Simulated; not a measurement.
## How much do the gradients of WO3 depend on the method?

Cell: a computed structure from the Materials Project (it need not be an observed phase), taken as it stands.

Space group Pbcn (No. 60); a = 7.6776, b = 7.7642, c = 7.7337 Å.

```csv
site,Wyckoff,site symmetry,x,y,z
W,8d,1,0.7513,0.7650,0.4845
O9,8d,1,0.7581,0.5034,0.4945
O17,8d,1,0.5001,0.2580,0.9848
O25,8d,1,0.7654,0.7512,0.2445
```

One atom of each set is listed.

First run. The numbers come from a DFT calculation (PBE, plane waves and PAW, scalar-relativistic, 420 eV cutoff, Γ-centred 3×3×3 k-points, Fermi–Dirac smearing 0.02 eV).

```json
{"site": "W", "V_zz (10²¹ V/m²)": "3.70", "η": "0.68"}
{"site": "O9", "V_zz (10²¹ V/m²)": "3.63", "η": "0.09"}
{"site": "O17", "V_zz (10²¹ V/m²)": "4.62", "η": "0.03"}
{"site": "O25", "V_zz (10²¹ V/m²)": "3.83", "η": "0.15"}
```

Second run. The same atoms and settings, except that the functional is r2SCAN and the cutoff is 500 eV.

(1) What does the second run give?

Results:

(1) 

| site | V_zz | η | change of V_zz |
| --- | --- | --- | --- |
| W | 3.75 | 0.75 | +0.05 |
| O9 | 3.90 | 0.08 | +0.27 |
| O17 | 4.95 | 0.03 | +0.33 |
| O25 | 4.12 | 0.15 | +0.29 |

The largest change of V_zz is on O17, from 4.62 to 4.95. In per cent, |V_zz| changes by +1 on W, +7 to +8 on O (all sites that start above 0.5).

Without spin–orbit coupling the gradients at and beside W can be off by some per cent, at some sites by more.
For the first run: At this cell the PBE pressure is -6 GPa, so with PBE the cell would shrink if it were relaxed. The entry's cell may itself be off. The largest force is 1.1 eV/Å, so the atoms aren't at the calculated equilibrium and relaxing them would move these values.
For the second run: At this cell the r2SCAN pressure is -12 GPa, so with r2SCAN the cell would shrink if it were relaxed. The entry's cell may itself be off. The largest force is 1.4 eV/Å, so the atoms aren't at the calculated equilibrium and relaxing them would move these values.

Of two timed runs behind this (inputs of 32 atoms), the shorter took 52 s of wall time and the longer 2.1 min, on one thread of Arm Neoverse V2. Launch command: `dft run input.yaml --threads 1 --pin off --max-ram 2560MiB --backend cpu --events-out ev --progress --plain --runs-dir out`. The hosts were shared with other jobs. The program was a development build.
